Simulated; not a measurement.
Crystal: Bi2Te2Se.

```
Bi Te Se
1.0
     2.16097    1.24764   10.58557
    -2.16097    1.24764   10.58557
     0.00000   -2.49527   10.58557
Bi Te Se
2 2 1
Direct
  0.39172 0.39172 0.39172
  0.60828 0.60828 0.60828
  0.78040 0.78040 0.78040
  0.21960 0.21960 0.21960
  0.00000 0.00000 0.00000
```

The cell is a database's computed one.

| Quantity | Value |
| --- | --- |
| Program | unnamed code |
| Task | single point |
| Functional | PBE |
| Potentials or basis | built-in PAW |
| Cutoff | 420 eV (not typed: the program's choice for these potentials) |
| k mesh | 7 × 7 × 7 |
| Occupations | fermi-dirac, width 0.05 eV |
| Spin | no spin polarisation |

On this cell: pressure 0.9 GPa; largest force 0.139 eV/Å; band gap on the k mesh 0.47 eV, direct.

The same run follows on a disturbed copy (atoms moved at random, drawn with an rms of 0.05 Å):

```
CELL_PARAMETERS angstrom
2.16097 1.24764 10.58557
-2.16097 1.24764 10.58557
0.00000 -2.49527 10.58557
ATOMIC_POSITIONS crystal
Bi 0.39899 0.39065 0.38552
Bi 0.61450 0.60721 0.59921
Te 0.78053 0.77699 0.78555
Te 0.21211 0.22366 0.22110
Se 0.99463 0.99982 0.00807
```

Question: What changes?

Answer: The energy moves by +2.2 meV/atom; pressure 0.8 GPa; largest force 0.343 eV/Å; band gap on the k mesh 0.48 eV, direct.

Forces on the atoms (eV/Å):
```
Bi  -0.015 -0.092  0.056
Bi  -0.109 -0.084  0.314
Te  -0.018  0.067  0.053
Te   0.125  0.060 -0.235
Se   0.017  0.049 -0.187
```

Stress tensor (GPa, compression positive):
```
 0.84  0.16 -0.30
 0.16  0.84  0.01
-0.30  0.01  0.61
```

Caveats: odd divisions of the mesh miss points on the zone boundary, where band edges often lie, so the gap on the mesh can be too wide; spin-orbit coupling is left out, which as a rule narrows the gap of such compounds by several tenths of an eV.

A k mesh can miss the band edges.

Of two timed runs behind this (PBE single point; inputs of 5 atoms), the shorter took 15 s of wall time and the longer 58 s, on 2 threads of Arm Neoverse V1. Launch command: `dft run input.yaml --threads 2 --pin off --max-ram 5120MiB --backend cpu --events-out ev --progress --plain --runs-dir out`. The hosts were shared, so the times are rough. The program was a development build.
